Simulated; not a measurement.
## MgSe (distorted cell): a check of forces and pressure against finite differences, step by step

Computed with the DFT code, driven from Python.

At the Python prompt:
```pycon
>>> from dataclasses import dataclass
>>> import warnings
>>> import dft as az
>>> import numpy as np
>>> @dataclass
... class Settings:
...     functional: str = 'PBE'
...     smearing: str = 'fixed'
...     cutoff: int = 540
...     mesh: tuple[int, ...] = (4, 4, 4)
...     scf_tol: float = 1e-09
...
>>> settings = Settings()
>>> vectors0 = np.array([
...     [-0.02395, 2.7432, 2.77563],
...     [2.7058, 0.02899, 2.7227],
...     [2.75492, 2.73938, -0.02013],
... ])
>>> sites = [
...     ('Mg', (0.05798, 0.98857, 0.96384)),
...     ('Se', (0.47496, 0.54094, 0.45976)),
... ]
>>> def crystal_on(cell):
...     crystal = az.Crystal(lattice=az.Lattice.of(cell))
...     for symbol, position in sites:
...         crystal = crystal.atom(symbol, position)
...     return crystal
...
>>> warnings.simplefilter('ignore', az.DeckWarning)
>>> def solve(crystal):
...     return (
...         crystal.calculation()
...         .functional(settings.functional)
...         .occupations(settings.smearing)
...         .basis(settings.cutoff, xc_grid=2)
...         .kpoints(*settings.mesh)
...         .scf(tolerance=settings.scf_tol)
...         .forces()
...         .stress()
...         .run(threads=1)
...     ).report
...
>>> centre = solve(crystal_on(vectors0))
>>> start = crystal_on(vectors0)
>>> # central difference: F = -(E(+h) - E(-h)) / 2h
>>> print(f'force on atom 0 along x: analytic {centre["forces_ev_ang"][0][0]:.4f} eV/A')
force on atom 0 along x: analytic 0.2557 eV/A
>>> for h in (0.005, 0.02):
...     shift = np.eye(3)[0] * h @ np.linalg.inv(vectors0)
...     plus, minus = (solve(start.move(0, to=np.array(sites[0][1]) + sign * shift))['lagrangian_ev'] for sign in (1, -1))
...     print(f'  step {h} A: numerical {-(plus - minus) / (2 * h):.4f} eV/A')
...
  step 0.005 A: numerical 0.2557 eV/A
  step 0.02 A: numerical 0.2564 eV/A
>>> # P = -dF/dV; the difference feels the change of the plane-wave count with the cell
>>> volume = abs(np.linalg.det(vectors0))
>>> larger, smaller = (solve(crystal_on(vectors0 * (1 + sign * 0.005) ** (1 / 3)))['lagrangian_ev'] for sign in (1, -1))
>>> numerical = -(larger - smaller) / (0.01 * volume) * 160.21766
>>> print(f'pressure: analytic {np.trace(centre["stress_gpa"]) / 3:.3f}, numerical {numerical:.3f} GPa')
pressure: analytic 3.299, numerical 3.300 GPa
```

The k-point mesh is coarse, and energy and stress weren't tested for convergence. The program warned that this SCF threshold is loose for forces or stresses. Of the deposited cell: the entry's cell lengths or inner coordinates differ somewhat from later room-temperature determinations. Pressure is positive in compression. The cell is a database structure, distorted on purpose. The central difference errs as the square of the step, so the shorter step is the fairer test; what remains comes from the finite grid and the SCF threshold. The script silences the warnings on its input, which a real study should read. Finished in 22 s on 1 thread of Arm Neoverse V1 (shared host), peak memory 0.4 GiB.
